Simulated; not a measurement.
# Cu (Fm-3m): notebook

One crystal, Cu, is run at these levels: PBEsol; tasks: relaxation of cell and atoms.

Program: an electronic-structure code. These are calculated values, not measurements. Logs are shortened: lines on timing, memory, paths and dates and some standing lists are left out, and cuts for length are marked.

### Step 1. Starting point

The structure is cubic, space group Fm-3m (No. 225). Conventional cell: a = 3.615 Å, b = 3.615 Å, c = 3.615 Å, α = 90.00°, β = 90.00°, γ = 90.00°. Cu (site symmetry m-3m) is surrounded by 12 Cu at 2.56 Å.

### Step 2. Relaxation of cell and atoms, PBEsol, target pressure 20 GPa, at which the enthalpy is minimised

input.yaml

```yaml
crystal:
  lattice:
    - [0.0, 1.8075, 1.8075]
    - [1.8075, 0.0, 1.8075]
    - [1.8075, 1.8075, 0.0]
  atoms:
    - { symbol: Cu, position: [0.0, 0.0, 0.0] }
hamiltonian:
  xc: pbesol
  pseudopotentials: { kind: paw }
kpoints:
  mp_grid: { grid: [13, 13, 13] }
scf:
  occupations: { method: fermi_dirac, width: 0.05 }
output:
  forces: true
  stress: true
  eigenvalues: true
  write_density: true
  write_potential: true
  elf: true
  volumetric_format: npy
relax:
  f_tol: 0.01
  max_steps: 40
  cell: { stress_tol: 0.05, p_target: 20.0 }
```

Potentials or basis: built-in PAW.

Launch:

```
dft run input.yaml --threads 2 --pin off --max-ram 5632MiB --backend cpu --events-out ev --progress --plain --runs-dir out
```

Output:

```text
Warning: RAYON_NUM_THREADS=2 ignored (pool sized by the plan → 2); use --threads N
Engine: dft, aarch64-unknown-linux-gnu
Pseudopotentials: kind: paw
Pseudopotential: Cu, paw, valence charge 19, recommended cutoff 420 eV (normal), Cu.paw
Functional definition: PBEsol
  exchange = pbesol_x
  correlation = pbesol_c
Crystal: 1 atoms, lattice volume = 11.810 Å³
Basis set: ecut = 420 eV, 259 PW (Γ), exchange–correlation on 36×36×36 points (8 copies of the dense FFT grid, shifted against one another)
Bands: 14, of which v1, the nominal top of the filled ones, is band 10 counted from 1 (9 counted from 0)
Symmetry: 48 space group operations
Space group: Fm-3m (ITA 225), of the structure as read, at distance tolerance 2.3e-5 Å
k-points: 84 of 2197
Non-local potential: Cu, projectors of the file, l = 0: 3, l = 1: 2, l = 2: 3, l = 3: 1
PAW form: soft (Blöchl's): semilocal exchange-correlation on the pseudo side does not see the compensation charge
PAW frozen core: Cu, regenerated for the run's functional, and the local potential with it (the file was generated under x = pbe(κ = 0.804, μ = 0.2195149727645171), c = pbe(β = 0.06672455060314922))
PAW one-centre angular grid: Cu, 590 points (default); XC on 64 Gauss nodes
Initial density: superposition of atomic densities (neutral atoms: chi_scale 0, normalization atom), corrected by the library's trained network
Initial wavefunctions: pseudopotential atomic-orbital guess
Functional: x = pbesol(κ = 0.804, μ = 0.12345679012345678), c = pbesol(β = 0.046)
SCF iter   1: F=—  HF=-6588.771269 eV  |F-HF|=—  |Δ(HF+E_count)|=         —  Δρ=2.12e-2  dr2=2.78e-2  ethr=1.77e-3  ⟨swp⟩=5.7  Hψ=5942  notcnv=0
preconditioner: auto → none  [insulator: Δε(μ)=0.175 eV  Ē_g=16.885 eV  σ=0.050 eV  W_gap=0.50  n_scr=0 (ndim 8)  ℏωp=35.8 eV  f_vac=0.000  D(μ)=0.33/eV (n_scr^D=0)  ε∞_Penn≈5.5]
SCF iter   2: F=—  HF=-6588.764844 eV  |F-HF|=—  |Δ(HF+E_count)|=   6.43e-3  Δρ=9.01e-4  dr2=3.29e-5  ethr=1.46e-4  ⟨swp⟩=2.8  Hψ=2536  notcnv=0  defer=22
SCF iter   3: F=—  HF=-6588.764824 eV  |F-HF|=—  |Δ(HF+E_count)|=   2.02e-5  Δρ=9.74e-4  dr2=4.78e-5  ethr=1.73e-7  ⟨swp⟩=2.0  Hψ=1981  notcnv=0  defer=22
SCF iter   4: F=—  HF=-6588.764848 eV  |F-HF|=—  |Δ(HF+E_count)|=   2.44e-5  Δρ=8.43e-5  dr2=3.61e-7  ethr=1.73e-7  ⟨swp⟩=1.0  Hψ=1154  notcnv=0  defer=22
iter 5 did not close the SCF: its close was put off for the readings that it lacked (scf_convergence_deferred on its scf_iter line)
SCF iter   5: F=-6588.764848 eV  HF=-6588.764848 eV  |F-HF|=9.00e-11  |Δ(HF+E_count)|=   1.48e-7  Δρ=3.23e-6  dr2=6.82e-10  ethr=1.90e-9  ⟨swp⟩=1.7  Hψ=1500  notcnv=0  defer=22
SCF iter   6: F=-6588.764848 eV  HF=-6588.764848 eV  |F-HF|=7.28e-12  |Δ(HF+E_count)|=  3.59e-10  Δρ=3.40e-7  dr2=5.82e-12  ethr=3.59e-12  ⟨swp⟩=5.1  Hψ=6114  notcnv=0
SCF 1 converged in 6 iterations: F = -6588.764848 eV  dr2 = 5.82e-12
relax step   1: F+E_penalty+E_count = -6588.76484781 eV  Δ(F+E_penalty+E_count) = +0.000e0 eV  max|allowed force component| = 0.000e0 eV/Å  Δτ_max = 0.0000 Å  P = -6.584 GPa  Ω = 11.810 Å³  (6 SCF iters, accepted)
Crystal: 1 atoms, lattice volume = 10.765 Å³
Basis set: ecut = 420 eV, 181 PW (Γ), exchange–correlation on 36×36×36 points (8 copies of the dense FFT grid, shifted against one another)
Initial density: handed on by an earlier stage of this run
Initial wavefunctions: those handed on with the density
iter 1 solved again at ethr=4.49e-4 eV; its pass at ethr=3.10e-3 eV (dr2=8.53e-2 eV) is discarded
SCF iter   1: F=—  HF=-6588.780582 eV  |F-HF|=—  |Δ(HF+E_count)|=         —  Δρ=3.57e-2  dr2=8.57e-2  ethr=4.49e-4  ⟨swp⟩=1.0  Hψ=8108  notcnv=0
preconditioner: auto → none  [insulator: Δε(μ)=0.160 eV  Ē_g=17.927 eV  σ=0.050 eV  W_gap=0.56  n_scr=0 (ndim 8)  ℏωp=37.5 eV  f_vac=0.000  D(μ)=0.37/eV (n_scr^D=0)  ε∞_Penn≈5.4]
SCF iter   2: F=—  HF=-6588.762303 eV  |F-HF|=—  |Δ(HF+E_count)|=   1.83e-2  Δρ=2.75e-3  dr2=5.15e-4  ethr=4.49e-4  ⟨swp⟩=2.7  Hψ=1938  notcnv=0
SCF iter   3: F=—  HF=-6588.761539 eV  |F-HF|=—  |Δ(HF+E_count)|=   7.64e-4  Δρ=1.86e-3  dr2=2.99e-4  ethr=2.71e-6  ⟨swp⟩=2.3  Hψ=2262  notcnv=0
SCF iter   4: F=—  HF=-6588.761460 eV  |F-HF|=—  |Δ(HF+E_count)|=   7.91e-5  Δρ=2.28e-4  dr2=1.27e-6  ethr=1.57e-6  ⟨swp⟩=2.4  Hψ=1588  notcnv=0
SCF iter   5: F=—  HF=-6588.761461 eV  |F-HF|=—  |Δ(HF+E_count)|=   1.15e-6  Δρ=1.88e-5  dr2=1.46e-8  ethr=6.71e-9  ⟨swp⟩=2.0  Hψ=1996  notcnv=0
SCF iter   6: F=-6588.761461 eV  HF=-6588.761461 eV  |F-HF|=2.18e-11  |Δ(HF+E_count)|=  5.53e-10  Δρ=4.43e-7  dr2=6.02e-12  ethr=7.66e-11  ⟨swp⟩=4.6  Hψ=5708  notcnv=0
SCF 2 converged in 6 iterations: F = -6588.761461 eV  dr2 = 6.02e-12
[... 40 lines left out ...]
SCF 6 converged in 6 iterations: F = -6588.717664 eV  dr2 = 2.80e-14
relax step   6: F+E_penalty+E_count = -6588.71766357 eV  Δ(F+E_penalty+E_count) = +1.586e-3 eV  max|allowed force component| = 0.000e0 eV/Å  Δτ_max = 0.0000 Å  P = +20.072 GPa  Ω = 10.292 Å³  stress off target by 7.18e-2 GPa  SCF on the basis re-selected at this cell (its energy is not comparable with the rows above)  (6 SCF iters)
basis re-selected at this cell: Δ(F+E_penalty+E_count) = +1.586e-3 eV, ΔP = +0.078 GPa vs the last step (what re-selecting the basis moved, of the pressure what is left beyond the Pulay correction that the steps carried, after the strain that the cell walked since its last selection, with what the two solves' SCF thresholds leave and, on support functions, any second-order correction that the steps lacked; it is no measure of the basis error at this ecutwfc). This SCF's stress stands 7.18e-2 GPa from its target on what of the cell is left free (relax.cell.stress_tol is 5.00e-2 GPa) and its largest allowed force component is 0.00e0 eV/Å (relax.f_tol is 1.00e-2 eV/Å): not within both, so this SCF does not close the relaxation
Crystal: 1 atoms, lattice volume = 10.295 Å³
iter 1 solved again at ethr=3.69e-9 eV; its pass at ethr=3.10e-3 eV (dr2=7.01e-7 eV) is discarded
SCF iter   1: F=—  HF=-6588.718014 eV  |F-HF|=—  |Δ(HF+E_count)|=         —  Δρ=1.04e-4  dr2=7.10e-7  ethr=3.69e-9  ⟨swp⟩=2.1  Hψ=7124  notcnv=0
SCF iter   2: F=—  HF=-6588.718014 eV  |F-HF|=—  |Δ(HF+E_count)|=   2.28e-7  Δρ=1.10e-4  dr2=6.05e-7  ethr=3.69e-9  ⟨swp⟩=2.1  Hψ=1694  notcnv=0
SCF iter   3: F=-6588.718014 eV  HF=-6588.718014 eV  |F-HF|=6.87e-9  |Δ(HF+E_count)|=   1.93e-7  Δρ=1.08e-5  dr2=9.41e-9  ethr=6.79e-11  ⟨swp⟩=5.8  Hψ=6551  notcnv=0
SCF 7 converged in 3 iterations: F = -6588.718014 eV  dr2 = 9.41e-9
relax step   7: F+E_penalty+E_count = -6588.71801380 eV  Δ(F+E_penalty+E_count) = -3.502e-4 eV  max|allowed force component| = 0.000e0 eV/Å  Δτ_max = 0.0000 Å  P = +20.000 GPa  Ω = 10.295 Å³  energy of the carried Pulay correction = -2.698e-6 eV  (3 SCF iters, dr2 threshold 1.29e-8 eV, accepted)
iter 1 solved again at ethr=1.44e-9 eV; its pass at ethr=3.10e-3 eV (dr2=2.74e-7 eV) is discarded
SCF iter   1: F=—  HF=-6588.718028 eV  |F-HF|=—  |Δ(HF+E_count)|=         —  Δρ=1.23e-5  dr2=1.09e-8  ethr=1.44e-9  ⟨swp⟩=3.5  Hψ=9734  notcnv=0
preconditioner: auto → none  [insulator: Δε(μ)=0.188 eV  Ē_g=18.697 eV  σ=0.050 eV  W_gap=0.61  n_scr=0 (ndim 8)  ℏωp=38.4 eV  f_vac=0.000  D(μ)=0.35/eV (n_scr^D=0)  ε∞_Penn≈5.2]
SCF iter   2: F=—  HF=-6588.718028 eV  |F-HF|=—  |Δ(HF+E_count)|=   2.58e-7  Δρ=1.12e-5  dr2=4.14e-9  ethr=5.72e-11  ⟨swp⟩=2.1  Hψ=1630  notcnv=0
SCF iter   3: F=—  HF=-6588.718028 eV  |F-HF|=—  |Δ(HF+E_count)|=   1.06e-9  Δρ=3.77e-6  dr2=8.47e-10  ethr=2.18e-11  ⟨swp⟩=2.0  Hψ=1639  notcnv=0
SCF iter   4: F=—  HF=-6588.718028 eV  |F-HF|=—  |Δ(HF+E_count)|=  8.37e-11  Δρ=1.91e-6  dr2=5.90e-11  ethr=4.46e-12  ⟨swp⟩=2.2  Hψ=1576  notcnv=0
SCF iter   5: F=—  HF=-6588.718028 eV  |F-HF|=—  |Δ(HF+E_count)|=  1.65e-10  Δρ=7.22e-7  dr2=9.81e-12  ethr=1.00e-12  ⟨swp⟩=4.0  Hψ=5136  notcnv=0
SCF iter   6: F=-6588.718028 eV  HF=-6588.718028 eV  |F-HF|=9.09e-13  |Δ(HF+E_count)|=  2.09e-11  Δρ=1.22e-7  dr2=2.84e-13  ethr=1.00e-12  ⟨swp⟩=4.6  Hψ=4081  notcnv=0
SCF 8 converged in 6 iterations: F = -6588.718028 eV  dr2 = 2.84e-13
relax step   8: F+E_penalty+E_count = -6588.71802779 eV  Δ(F+E_penalty+E_count) = -1.399e-5 eV  max|allowed force component| = 0.000e0 eV/Å  Δτ_max = 0.0000 Å  P = +19.996 GPa  Ω = 10.295 Å³  stress off target by 4.07e-3 GPa  SCF on the basis re-selected at this cell (its energy is not comparable with the rows above)  (6 SCF iters)
basis re-selected at this cell: Δ(F+E_penalty+E_count) = -1.399e-5 eV, ΔP = -0.004 GPa vs the last step (what re-selecting the basis moved, of the pressure what is left beyond the Pulay correction that the steps carried, after the strain that the cell walked since its last selection, with what the two solves' SCF thresholds leave and, on support functions, any second-order correction that the steps lacked; it is no measure of the basis error at this ecutwfc). This SCF's stress stands 4.07e-3 GPa from its target on what of the cell is left free (relax.cell.stress_tol is 5.00e-2 GPa) and its largest allowed force component is 0.00e0 eV/Å (relax.f_tol is 1.00e-2 eV/Å): within both
SCF converged after 6 iterations
Free energy (F): -6588.718028 eV
Harris-Foulkes:  -6588.718028 eV  (|F-HF|=9.09e-13)
Internal energy: -6588.715197 eV  (E = F + TS)
E sigma→0 (E₀):  -6588.716613 eV
Entropy (-TS):   -0.002830 eV (-2.830 meV/atom)
Fermi energy:    19.951679 eV
--- Per-component energies (eV) ---
  E_band       = -308.752223
  E_kinetic    = 302.151756
  E_local      = -3793.230102  (includes V_loc(G=0)·N_el)
  E_nonlocal   = 390.275124
  E_hartree    = 1677.834408
  E_xc         = -90.381809
  E_vxc        = -117.195393  (∫ρ·V_xc dr)
  E_paw        = -1624.747067  (= ΣΔE_a)
  E_vpaw       = -446.422703  (= ΣTr[D̂ρ^β])
  E_aug_tail   = 0.000243  (compensation charges beyond the density's cutoff)
  E_ewald      = -3450.823954
  E_core_change = 0.206202  (= ΣΔE_core)
  E_smearing   = -0.002830  (= −TS)
  E_closure    = -0.000000  (closes the sum)
  Σ components = -6588.718028   (vs F -6588.718028, Δ=0.00e0)
--- Forces (eV/Å), atoms counted from 1 ---
  atom   1  Cu     0.00000000    -0.00000000    -0.00000000
  max |Σ_I F_I| component: 1.07e-31 eV/Å
--- Stress (GPa, compression-positive) ---
       19.995929       0.000000       0.000000
        0.000000      19.995929       0.000000
        0.000000       0.000000      19.995929
  P = ⅓ Tr σ = 19.9959 GPa (199.959 kbar)
--- Band table (eV; the first three rows and the last of 84) ---
  k-point 0: bands = ["-92.8643", "-50.2846", "-50.2846", "-50.2846", "9.1975", "16.2860", "16.2860", "16.2860", "17.3290", "17.3290", "43.4360", "46.9992", "46.9992", "46.9992"]
  k-point 1: bands = ["-92.8628", "-50.2953", "-50.2861", "-50.2861", "9.4356", "16.2277", "16.3356", "16.3356", "17.3092", "17.3092", "42.2820", "44.8780", "46.3781", "46.3781"]
  k-point 2: bands = ["-92.8586", "-50.3249", "-50.2905", "-50.2905", "10.1311", "16.0845", "16.4432", "16.4432", "17.2891", "17.2891", "38.4612", "44.1810", "45.4421", "45.4421"]
  k-point 83: bands = ["-92.8292", "-50.4149", "-50.3997", "-50.3530", "14.8677", "15.4682", "15.7633", "17.2834", "18.1772", "25.0729", "27.1732", "29.3271", "30.2599", "48.8534"]
--- Relaxed structure (6 steps of the walk, 6 accepted, 2 SCFs on fresh bases) ---
  F+E_penalty+E_count = -6588.71802779 eV   max|allowed force component| = 0.000e0 eV/Å   (the final SCF, on the basis selected at the relaxed cell)
  cell:  # Å, volume = 10.2953 Å³
    - [7.971470141978558e-34, 1.726642719500441, 1.726642719500441]
    - [1.726642719500441, 3.895173631507187e-34, 1.726642719500441]
    - [1.726642719500441, 1.726642719500441, -3.50306827261572e-35]
  atoms:
    - { symbol: Cu, position: [0.0, 0.0, 0.0] }
```

Run time: 4.5 s. Hardware: 2 threads of Arm Neoverse V2, shared host; peak memory 0.28 GiB.

What came out:

| Quantity | Value |
| --- | --- |
| Free energy | -6588.7180 eV |
| Relaxed volume | 10.30 Å³/atom |
| Relaxed cell | a = 2.442 Å, b = 2.442 Å, c = 2.442 Å, α = 60.00°, β = 60.00°, γ = 60.00° |
| Space group after relaxing (to 0.05 Å) | Fm-3m (No. 225) |
| Energy change on relaxing (the enthalpy is what falls) | +46.8 meV/atom |
| Ionic steps | 8 |
| Pressure after relaxing | 20.0 GPa |
| Band gap on the k mesh | none (metal or under the smearing width) |

The path:
```
step  energy change (eV)  largest force (eV/Å)  volume (Å³)
   1              0.0000                0.0000        11.81
   2              0.0034                0.0000        10.76
   3              0.0632                0.0000        10.16
   4              0.0443                0.0000        10.30
   5              0.0456                0.0000        10.29
   6              0.0472                0.0000        10.29
   7              0.0468                0.0000        10.30
   8              0.0468                0.0000        10.30
```

Final structure:
```yaml
crystal:
  lattice:
    - [0.00000, 1.72664, 1.72664]
    - [1.72664, 0.00000, 1.72664]
    - [1.72664, 1.72664, 0.00000]
  atoms:
    - { symbol: Cu, position: [0.00000, 0.00000, 0.00000] }
```

Caveat: the plane-wave basis is chosen anew once the cell has moved, so the energies of steps on either side of that aren't comparable; the PAW data sets come from PBE, with cores solved anew for the run's functional, which leaves a small shift of forces and pressure.

### Step 3. Relaxation of cell and atoms, PBEsol, target pressure 30 GPa, at which the enthalpy is minimised

Edit input.yaml of step 2 so:

```diff
@@ -18,6 +18,2 @@
   eigenvalues: true
-  write_density: true
-  write_potential: true
-  elf: true
-  volumetric_format: npy
 relax:
@@ -25,2 +21,2 @@
   max_steps: 40
-  cell: { stress_tol: 0.05, p_target: 20.0 }
+  cell: { stress_tol: 0.05, p_target: 30.0 }
```

Potentials or basis: built-in PAW.

Launch:

```
dft run input.yaml --threads 2 --pin off --max-ram 5632MiB --backend cpu --events-out ev --progress --plain --runs-dir out
```

It took 4.1 s on 2 threads of Arm Neoverse V2, shared host; peak memory 0.28 GiB.

The run converged. Its results:

| Quantity | Value |
| --- | --- |
| Free energy | -6588.6628 eV |
| Relaxed volume | 9.94 Å³/atom |
| Relaxed cell | a = 2.413 Å, b = 2.413 Å, c = 2.413 Å, α = 60.00°, β = 60.00°, γ = 60.00° |
| Space group after relaxing (to 0.05 Å) | Fm-3m (No. 225) |
| Energy change on relaxing (the enthalpy is what falls) | +102.0 meV/atom |
| Ionic steps | 8 |
| Pressure after relaxing | 30.0 GPa |
| Band gap on the k mesh | none (metal or under the smearing width) |

The path:
```csv
step,energy change (eV),largest force (eV/Å),volume (Å³)
1,0.0000,0.0000,11.81
2,0.0344,0.0000,10.39
3,0.1309,0.0000,9.79
4,0.0983,0.0000,9.95
5,0.1004,0.0000,9.94
6,0.1024,0.0000,9.94
7,0.1020,0.0000,9.94
8,0.1020,0.0000,9.94
```

Final structure:
```cif
data_structure
_symmetry_space_group_name_H-M 'P 1'
_symmetry_Int_Tables_number 1
_cell_length_a 2.4134
_cell_length_b 2.4134
_cell_length_c 2.4134
_cell_angle_alpha 60.000
_cell_angle_beta 60.000
_cell_angle_gamma 60.000
_cell_volume 9.94
loop_
_atom_site_label
_atom_site_type_symbol
_atom_site_fract_x
_atom_site_fract_y
_atom_site_fract_z
_atom_site_occupancy
Cu1 Cu 0.00000 0.00000 0.00000 1
```

Levels at points of the mesh, in eV from the Fermi level:
```tsv
k point	band 7	band 8	band 9	band 10	band 11	band 12	band 13	band 14
(0.00, 0.00, 0.00)	-3.81	-3.81	-2.71	-2.71	23.75	27.60	27.60	27.60
```

Caveat: the volume moved by over 15 %; the plane-wave basis is chosen anew once the cell has moved, so the energies of steps on either side of that aren't comparable; the PAW data sets come from PBE, with cores solved anew for the run's functional, which leaves a small shift of forces and pressure.
